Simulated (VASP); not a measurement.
**Band edges against the vacuum: CH3-terminated Si(111)**

Aim: ionisation energy and electron affinity of CH3-terminated Si(111), from a slab and a bulk run lined up through core potentials.

Main program and level: VASP 6.6.1; PBE; plane waves and PAW (Si), in the first sound run; inputs show where later runs differ.

The experiments to compare with:

For Si, diamond cubic (unstructured n-type silicon wafer, reference for black silicon, 300 K), “Enhanced near-infrared absorber: two-step fabricated structured black silicon and its device application” (2018, pmc:6179974) gives, by absorptance spectroscopy with Tauc analysis: band gap (indirect optical gap from Tauc plot of Kubelka-Munk function) 1.12 eV [Extrapolated Tauc tangent of Kubelka-Munk function at room temperature; phonon-assisted …].

## Step 1: Set-up

Symmetry: Fd-3m, No. 227, cubic system. Conventional cell: a = 5.430 Å, b = 5.430 Å, c = 5.430 Å, α = 90.00°, β = 90.00°, γ = 90.00°. Nearest to Si lie 4 Si at 2.35 Å.

As a file:

```
Si
1.0
     0.00000    2.71500    2.71500
     2.71500    0.00000    2.71500
     2.71500    2.71500    0.00000
Si
2
Direct
  0.00000 0.00000 0.00000
  0.25000 0.25000 0.25000
```

## Step 2: Relaxing the bulk crystal

First cell and atoms are relaxed at a raised cutoff, so that later runs start from this functional's own cell.

The input, INCAR:

```
SYSTEM = Si
PREC = Accurate
ENCUT = 440
EDIFF = 1E-06
NELM = 120
ISMEAR = 0
SIGMA = 0.03
LREAL = .FALSE.
ALGO = Normal
GGA = PE
NBANDS = 10
LORBIT = 11
LWAVE = .FALSE.
LCHARG = .FALSE.
KPAR = 4
IBRION = 2
NSW = 40
ISIF = 3
EDIFFG = -0.02
POTIM = 0.4
```

The input, POSCAR:

```
Si
1.0
    0.0000000000      2.7150000000      2.7150000000
    2.7150000000      0.0000000000      2.7150000000
    2.7150000000      2.7150000000      0.0000000000
Si
2
Direct
    0.0000000000      0.0000000000      0.0000000000
    0.2500000000      0.2500000000      0.2500000000
```

The input, KPOINTS:

```
Automatic mesh
0
Gamma
6 6 6
0 0 0
```

PAW data sets: Si (PBE family, release 64).

Run with:

```
$ mpirun -np 4 vasp_std
```

The log of the run:

```text
[banner, memory and clock lines left out]
running    4 mpi-ranks, on    1 nodes
 distrk:  each k-point on    1 cores,    4 groups
 distr:  one band on    1 cores,    1 groups

 POSCAR found type information on POSCAR Si
 POSCAR found :  1 types and       2 ions
 LDA part: xc-table for (Slater+PW92), standard interpolation
 POSCAR, INCAR and KPOINTS ok, starting setup
 FFT: planning ... GRIDC
 FFT: planning ... GRID_SOFT
 FFT: planning ... GRID
 WAVECAR not read
 entering main loop
       N       E                     dE             d eps       ncg     rms          rms(c)
DAV:   1     0.653671864241E+01    0.65367E+01   -0.29666E+03   320   0.537E+02
DAV:   2    -0.105641307124E+02   -0.17101E+02   -0.16193E+02   440   0.771E+01
DAV:   3    -0.110021091004E+02   -0.43798E+00   -0.43750E+00   408   0.122E+01
DAV:   4    -0.110050884136E+02   -0.29793E-02   -0.29791E-02   390   0.130E+00
DAV:   5    -0.110051173111E+02   -0.28898E-04   -0.28897E-04   400   0.111E-01    0.490E+00
DAV:   6    -0.108774650179E+02    0.12765E+00   -0.76509E-02   364   0.122E+00    0.299E+00
DAV:   7    -0.108192579786E+02    0.58207E-01   -0.14589E-01   356   0.180E+00    0.187E-01
DAV:   8    -0.108205061145E+02   -0.12481E-02   -0.50614E-03   358   0.421E-01    0.818E-02
DAV:   9    -0.108207176528E+02   -0.21154E-03   -0.20835E-04   428   0.936E-02    0.585E-02
DAV:  10    -0.108207412093E+02   -0.23557E-04   -0.21004E-05   368   0.282E-02    0.467E-03
DAV:  11    -0.108207420061E+02   -0.79678E-06   -0.19314E-06   388   0.782E-03
   1 F= -.10820742E+02 E0= -.10820742E+02  d E =-.108207E+02
 curvature:   0.00 expect dE= 0.000E+00 dE for cont linesearch  0.000E+00
 trial: gam= 0.00000 g(F)=  0.864E-50 g(S)=  0.153E-01 ort = 0.000E+00 (trialstep = 0.100E+01)
 search vector abs. value=  0.153E-01
 bond charge predicted
       N       E                     dE             d eps       ncg     rms          rms(c)
DAV:   1    -0.108303950321E+02   -0.96538E-02   -0.17889E-01   336   0.196E+00    0.400E-01
DAV:   2    -0.108272951924E+02    0.30998E-02   -0.31161E-03   340   0.319E-01    0.254E-01
DAV:   3    -0.108256219054E+02    0.16733E-02   -0.31722E-03   342   0.240E-01    0.779E-02
DAV:   4    -0.108256236459E+02   -0.17405E-05   -0.53260E-05   362   0.502E-02    0.669E-02
DAV:   5    -0.108256157607E+02    0.78853E-05   -0.93104E-06   350   0.179E-02    0.135E-02
DAV:   6    -0.108256159401E+02   -0.17943E-06   -0.13900E-07   198   0.281E-03
   2 F= -.10825616E+02 E0= -.10825616E+02  d E =-.487393E-02
 trial-energy change:   -0.004874  1 .order   -0.005073   -0.015298    0.005151
 step:   0.7368(harm=  0.7481)  dis= 0.00000  next Energy=   -10.826298 (dE=-0.556E-02)
 bond charge predicted
       N       E                     dE             d eps       ncg     rms          rms(c)
DAV:   1    -0.108266146539E+02   -0.99889E-03   -0.12573E-02   336   0.524E-01    0.106E-01
DAV:   2    -0.108264019324E+02    0.21272E-03   -0.21904E-04   340   0.842E-02    0.672E-02
DAV:   3    -0.108262917717E+02    0.11016E-03   -0.22101E-04   334   0.634E-02    0.212E-02
DAV:   4    -0.108262924728E+02   -0.70116E-06   -0.36997E-06   338   0.133E-02
   3 F= -.10826292E+02 E0= -.10826292E+02  d E =-.555047E-02
 curvature:  -0.37 expect dE=-0.607E-07 dE for cont linesearch -0.607E-07
 trial: gam=-0.00325 g(F)=  0.160E-49 g(S)=  0.163E-06 ort = 0.499E-04 (trialstep = 0.947E+00)
 search vector abs. value=  0.102E-09
 reached required accuracy - stopping structural energy minimisation
```

Elapsed: 8.8 s, on 4 MPI ranks of AMD EPYC 7R43, shared host; peak memory 0.46 GiB; 31 s of CPU time.

Lines that name or quote the potential files are left out of all logs, and their timing lines are given in words.

Parts of OUTCAR (step 2):

```text
ion  position               nearest neighbor table
   1  0.000  0.000  0.000-   2 2.35   2 2.35   2 2.35   2 2.35
   2  0.250  0.250  0.250-   1 2.35   1 2.35   1 2.35   1 2.35

  LATTYP: Found a face centered cubic cell.
 ALAT       =     5.4300000000

 Subroutine GETGRP returns: Found 48 space group operations
 (whereof 24 operations were pure point group operations)

The static configuration has the point symmetry T_d .
 The point group associated with its full space group is O_h .

 Found     16 irreducible k-points:

   k-points           NKPTS =     16   k-points in BZ     NKDIM =     16   number of bands    NBANDS=     10

   dimension x,y,z NGX =    28 NGY =   28 NGZ =   28
   dimension x,y,z NGXF=    56 NGYF=   56 NGZF=   56

   ENCUT  =  440.0 eV  32.34 Ry    5.69 a.u.   6.57  6.57  6.57*2*pi/ulx,y,z

   NELECT =       8.0000    total number of electrons

 k-points in reciprocal lattice and weights: Automatic mesh
   0.00000000  0.00000000  0.00000000       0.005
   0.16666667  0.00000000  0.00000000       0.037
   0.33333333  0.00000000  0.00000000       0.037
   0.50000000  0.00000000  0.00000000       0.019
   0.16666667  0.16666667  0.00000000       0.028
   0.33333333  0.16666667  0.00000000       0.111
   0.50000000  0.16666667  0.00000000       0.111
  -0.33333333  0.16666667  0.00000000       0.111
  -0.16666667  0.16666667  0.00000000       0.056
[...]
-0.33333333  0.33333333  0.16666667       0.111
  -0.33333333  0.50000000  0.16666667       0.056

 average (electrostatic) potential at core
       1 -83.4752       2 -83.4752

 E-fermi :   5.8006

 k-point     1 :       0.0000    0.0000    0.0000
  band No.  band energies     occupation
      1      -6.1938      2.00000
      2       5.6188      2.00000
      3       5.6188      2.00000
      4       5.6188      2.00000
      5       8.1721      0.00000
      6       8.1721      0.00000
      7       8.1721      0.00000
      8       8.7474      0.00000
      9      13.3240      0.00000
    ...

 k-point     2 :       0.1667    0.0000    0.0000
  band No.  band energies     occupation
      1      -5.8393      2.00000
      2       3.2552      2.00000
      3       5.1777      2.00000
      4       5.1777      2.00000
      5       7.9013      0.00000
      6       8.8076      0.00000
      7       8.8076      0.00000
      8      10.8932      0.00000
      9      12.7003      0.00000
    ...

 k-point     3 :       0.3333    0.0000    0.0000
  band No.  band energies     occupation
      1      -4.8442      2.00000
      2       0.3495      2.00000
      3       4.6359      2.00000
      4       4.6359      2.00000
      5       7.3085      0.00000
      6       9.1188      0.00000
      7       9.1188      0.00000
      8      13.3994      0.00000
      9      13.5700      0.00000
    ...

  Total        0.0016757      0.0016757      0.0016757     -0.0000000      0.0000000      0.0000000
  in kB        0.0656272      0.0656272      0.0656272     -0.0000000      0.0000000      0.0000000
  external PRESSURE =       0.0656272 kB  Pullay stress =       0.0000000 kB

  energy-cutoff  :      440.00
  volume of cell :       40.91
      direct lattice vectors                 reciprocal lattice vectors
     0.000000000  2.734842151  2.734842151    -0.182825908  0.182825908  0.182825908
     2.734842151  0.000000000  2.734842151     0.182825908 -0.182825908  0.182825908
     2.734842151  2.734842151 -0.000000000     0.182825908  0.182825908 -0.182825908

 POSITION                                       TOTAL-FORCE (eV/Angst)
 -----------------------------------------------------------------------------------
      0.00000      0.00000     -0.00000        -0.000000      0.000000      0.000000
      1.36742      1.36742      1.36742         0.000000     -0.000000     -0.000000
 -----------------------------------------------------------------------------------
    total drift:                                0.000000      0.000000      0.000000

  FREE ENERGIE OF THE ION-ELECTRON SYSTEM (eV)
  ---------------------------------------------------
  free  energy   TOTEN  =       -10.8262924728 eV

  energy  without entropy=      -10.8262924728  energy(sigma->0) =      -10.82629247

 reached required accuracy - stopping structural energy minimisation

 total charge
# of ion       s       p       d       tot
------------------------------------------
    1        0.748   0.931   0.000   1.679
    2        0.748   0.931   0.000   1.679
--------------------------------------------------
tot          1.497   1.862   0.000   3.358

[... 3 further parts left out ...]
```

CONTCAR:

```
Si
   1.00000000000000
     0.0000000000000000    2.7348421506157510    2.7348421506157510
     2.7348421506157510    0.0000000000000000    2.7348421506157510
     2.7348421506157510    2.7348421506157510   -0.0000000000000000
  Si
     2
Direct
     0.0000000000000000    0.0000000000000000    0.0000000000000000
     0.2500000000000000    0.2500000000000000    0.2500000000000000
```

The run keeps the 48 symmetry operations of its start, so it cannot find a distortion of lower symmetry.

Relaxation path:

```
step  energy less that of the first step (eV)  largest force (eV/Å)  pressure (GPa)  volume (Å³)
   1                                   0.0000                0.0000            2.06        40.03
   2                                  -0.0049                0.0000           -0.67        41.23
   3                                  -0.0056                0.0000            0.01        40.91
```

```
conventional cell, symmetrised  before  after  change
                         a (Å)   5.430  5.470  +0.7 %
                         b (Å)   5.430  5.470  +0.7 %
                         c (Å)   5.430  5.470  +0.7 %
              volume (Å³/atom)   20.01  20.45  +2.2 %
```

Final coordinates:

```cif
data_structure
_symmetry_space_group_name_H-M 'P 1'
_symmetry_Int_Tables_number 1
_cell_length_a 3.8677
_cell_length_b 3.8677
_cell_length_c 3.8677
_cell_angle_alpha 60.000
_cell_angle_beta 60.000
_cell_angle_gamma 60.000
_cell_volume 40.91
loop_
_atom_site_label
_atom_site_type_symbol
_atom_site_fract_x
_atom_site_fract_y
_atom_site_fract_z
_atom_site_occupancy
Si1 Si 0.00000 0.00000 0.00000 1
Si2 Si 0.25000 0.25000 0.25000 1
```

Numbers from this step:

- electronic cycles: 21
- electrons: 8
- free energy (TOTEN): -10.83 eV
- Fermi energy: 5.801 eV

The run ended after 3 ionic steps, 0.006 eV below its first step, once forces and stress met EDIFFG = -0.02.

## Step 3: Band edges of the bulk

A static bulk run at the slab's cutoff gives the band edges and the core potentials that tie them to the slab.

The input, INCAR:

```
SYSTEM = Si
PREC = Normal
ENCUT = 440
EDIFF = 1E-06
NELM = 120
ISMEAR = 0
SIGMA = 0.03
LREAL = .FALSE.
ALGO = Normal
GGA = PE
NBANDS = 10
LORBIT = 11
LWAVE = .FALSE.
LCHARG = .FALSE.
KPAR = 4
```

The input, POSCAR:

```
Si
1.0
    0.0000000000      2.7348421506      2.7348421506
    2.7348421506      0.0000000000      2.7348421506
    2.7348421506      2.7348421506      0.0000000000
Si
2
Direct
    0.0000000000      0.0000000000      0.0000000000
    0.2500000000      0.2500000000      0.2500000000
```

The input, KPOINTS:

```
Automatic mesh
0
Gamma
14 14 14
0 0 0
```

Run with:

```
$ mpirun -np 4 vasp_std
```

The log of the run:

```text
[... set-up lines as in an earlier step ...]
 entering main loop
       N       E                     dE             d eps       ncg     rms          rms(c)
DAV:   1     0.411059801841E+01    0.41106E+01   -0.29055E+03  2080   0.539E+02
DAV:   2    -0.106005028302E+02   -0.14711E+02   -0.14124E+02  2864   0.778E+01
DAV:   3    -0.110145031298E+02   -0.41400E+00   -0.41308E+00  2644   0.117E+01
DAV:   4    -0.110176236183E+02   -0.31205E-02   -0.31201E-02  2616   0.121E+00
DAV:   5    -0.110176499219E+02   -0.26304E-04   -0.26303E-04  2554   0.996E-02    0.474E+00
DAV:   6    -0.109020396166E+02    0.11561E+00   -0.68619E-02  2334   0.115E+00    0.289E+00
DAV:   7    -0.108484908025E+02    0.53549E-01   -0.13288E-01  2356   0.171E+00    0.169E-01
DAV:   8    -0.108496882405E+02   -0.11974E-02   -0.48957E-03  2322   0.411E-01    0.792E-02
DAV:   9    -0.108498916037E+02   -0.20336E-03   -0.19986E-04  2684   0.913E-02    0.565E-02
DAV:  10    -0.108499156382E+02   -0.24034E-04   -0.22810E-05  2388   0.292E-02    0.510E-03
DAV:  11    -0.108499161977E+02   -0.55957E-06   -0.15446E-06  2630   0.708E-03
   1 F= -.10849916E+02 E0= -.10849916E+02  d E =-.148969E-12
```

Elapsed: 8.6 s, on 4 MPI ranks; peak memory 0.42 GiB.

From OUTCAR (step 3):

```text
  LATTYP: Found a face centered cubic cell.
 ALAT       =     5.4696843012

 Found    104 irreducible k-points:

   k-points           NKPTS =    104   k-points in BZ     NKDIM =    104   number of bands    NBANDS=     10

   dimension x,y,z NGX =    20 NGY =   20 NGZ =   20
   dimension x,y,z NGXF=    40 NGYF=   40 NGZF=   40

   ENCUT  =  440.0 eV  32.34 Ry    5.69 a.u.   6.62  6.62  6.62*2*pi/ulx,y,z

   NELECT =       8.0000    total number of electrons

 E-fermi :   5.7399

 k-point     1 :       0.0000    0.0000    0.0000
  band No.  band energies     occupation
      1      -6.2006      2.00000
      2       5.6104      2.00000
      3       5.6104      2.00000
      4       5.6104      2.00000
      5       8.1673      0.00000
      6       8.1673      0.00000
      7       8.1673      0.00000
      8       8.7382      0.00000
      9      13.3199      0.00000
    ...

 k-point     2 :       0.0714    0.0000    0.0000
  band No.  band energies     occupation
      1      -6.1350      2.00000
      2       4.9443      2.00000
      3       5.5046      2.00000
      4       5.5046      2.00000
      5       8.1954      0.00000
      6       8.3229      0.00000
      7       8.3229      0.00000
      8       9.2658      0.00000
      9      13.1156      0.00000
    ...

  Total       -0.0124742     -0.0124742     -0.0124742      0.0000000     -0.0000000      0.0000000
  in kB       -0.4885356     -0.4885356     -0.4885356      0.0000000     -0.0000000      0.0000000
  external PRESSURE =      -0.4885356 kB  Pullay stress =       0.0000000 kB

  energy-cutoff  :      440.00
  volume of cell :       40.91
      direct lattice vectors                 reciprocal lattice vectors
     0.000000000  2.734842151  2.734842151    -0.182825908  0.182825908  0.182825908
     2.734842151  0.000000000  2.734842151     0.182825908 -0.182825908  0.182825908
     2.734842151  2.734842151  0.000000000     0.182825908  0.182825908 -0.182825908

 POSITION                                       TOTAL-FORCE (eV/Angst)
 -----------------------------------------------------------------------------------
      0.00000      0.00000      0.00000        -0.000000     -0.000000     -0.000000
      1.36742      1.36742      1.36742         0.000000      0.000000      0.000000
 -----------------------------------------------------------------------------------
    total drift:                                0.000000      0.000000      0.000000

  FREE ENERGIE OF THE ION-ELECTRON SYSTEM (eV)
  ---------------------------------------------------
  free  energy   TOTEN  =       -10.8499161977 eV

  energy  without entropy=      -10.8499161977  energy(sigma->0) =      -10.84991620

 total charge
# of ion       s       p       d       tot
------------------------------------------
    1        0.751   0.927   0.000   1.678
    2        0.751   0.927   0.000   1.678
--------------------------------------------------
tot          1.502   1.855   0.000   3.357

[... 2 parts as in an earlier step ...]

[... 7 further parts left out ...]
```

The gap is read on the k-mesh alone, so it is an upper bound where the band edges lie off the mesh.

Numbers from this step:

```yaml
electronic_cycles: 11
free_energy_toten: -10.85 eV
fermi_energy: 5.740 eV
metallic: no
gap_on_the_k_mesh: 0.6129 eV
least_direct_gap_on_the_k_mesh: 2.557 eV
```

(Part 1 of 3 ends here.)

[Lines on the potential files, build, host, timing and source positions are cut from VASP's logs without a mark.]

[Logs are printed without paths, hosts, clocks, repeated set-up lines and the standing remarks that a program may print on its own settings, such as how far it seeks lower states.]

[Hosts, paths, dates, database ids (printed as entryN), source tags and the programs' standing remarks are cut or masked in the printed files.]

[Runs that stopped without an error message from VASP are left out.]

[In band tables of VASP the shares of atoms and orbitals are scaled to a sum of 1 inside the atoms' spheres.]
